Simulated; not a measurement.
**BaPtSi3**

**What was measured.** From a printed reference work, monograph, for a bulk crystal of BaPtSi3: lattice constant a 4.4009 Å; lattice constant c 10.013 Å.

Method: PBE, scalar-relativistic; no spin polarisation; PAW, 420 eV, 10×10×10 k-mesh, Gaussian smearing of 0.05 eV; PAW files: the program's generated set soft_2.

```
Ba Pt Si
1.0
    -2.22020    2.22020    5.04321
     2.22020   -2.22020    5.04321
     2.22020    2.22020   -5.04321
Ba Pt Si
1 1 3
Direct
  0.60117 0.60117 0.00000
  0.24933 0.24933 0.00000
  0.99404 0.99404 0.00000
  0.35713 0.85713 0.50000
  0.85713 0.35713 0.50000
```

The chain of runs began from a structure of the Materials Project database, expanded in volume; all values here are this work's own. Such entries can be computed or ordered models and not known phases.

The geometry was relaxed with PBE and stays fixed; the gap of the first row includes a band path, the others are on their meshes. A negative pressure means that the level wants a smaller cell.

```csv
level,k-mesh,gap (eV),P (GPa),rough cost (core-min)
PBE,10×10×10,metal,0.0,–
LDA,10×10×10,metal,-5.4,0.7
PBEsol,10×10×10,metal,-3.5,0.6
r²SCAN,"10×10×10, 500 eV",metal,-0.9,1.3
```

Problem. And under PBE with spin–orbit coupling (10×10×10): gap, pressure?

Solution. Gap zero (metallic), pressure -0.2 GPa; cost roughly 5 core-minutes.

**Why the levels differ.**

To first order a pressure P at this geometry moves the equilibrium volume by ΔV/V ≈ P/B0, with B0 = 90 GPa from PBE's equation of state: r²SCAN −0.92/90.3 = −1.0 %, about 19.7 Å³/atom; PBEsol −3.52/90.3 = −3.9 %, about 19.1 Å³/atom; LDA −5.42/90.3 = −6.0 %, about 18.7 Å³/atom (from 19.89). These are estimates, not relaxations, and those over 6 % overshoot where the cell shrinks, since it stiffens.

The pressures rise from LDA over PBEsol to PBE. The gradient terms favour an uneven density and so weaken the binding; PBEsol's are smaller than PBE's, and LDA has none.

**Against experiment.** A measured lattice constant a of BaPtSi3 is 4.4009 Å (a printed reference work, monograph); the calculated 4.440 Å misses it by +0.9 %. Against the measured lattice constant c of BaPtSi3, 10.013 Å (a printed reference work, monograph), the calculated 10.086 Å is off by +0.7 %. The calculation is for a static lattice, without zero-point motion or thermal expansion.

Pressures are a third of the stress tensor's trace; costs are rough, on shared cores (Arm Neoverse V1).
